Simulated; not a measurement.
## Ti3In: equation of state with PBEsol

Crystal: Ti3In.

```
CELL_PARAMETERS angstrom
0.00000 3.32106 3.32106
3.32106 0.00000 3.32106
3.32106 3.32106 0.00000
ATOMIC_POSITIONS crystal
In 0.50000 0.50000 0.50000
Ti 0.25000 0.25000 0.25000
Ti 0.00000 0.00000 0.00000
Ti 0.75000 0.75000 0.75000
```

The cell comes from a database or a generator and needn't be the stable form of this composition.

| Property | Result |
| --- | --- |
| Program | unnamed code |
| Task | equation of state |
| Functional | PBEsol |
| Potentials or basis | all-electron LAPW, scalar-relativistic |
| Basis error allowed | 0.001 eV/atom |
| k mesh | 7 × 7 × 7 |
| Occupations | fermi-dirac, width 0.05 eV |
| Spin | no spin polarisation |

The equilibrium volume is 17.41 Å³/atom and the bulk modulus is 116 GPa. The pressure derivative of the bulk modulus is 4.1.

Energy against volume, from the lowest point:
```csv
volume (Å³/atom),energy (meV/atom)
17.216,0.13
17.582,0.00
17.948,5.19
18.315,15.17
18.681,29.45
19.047,47.61
19.414,69.25
```

All runs of the series together: 62 s on 2 threads of Arm Neoverse V2, with other jobs on the host.
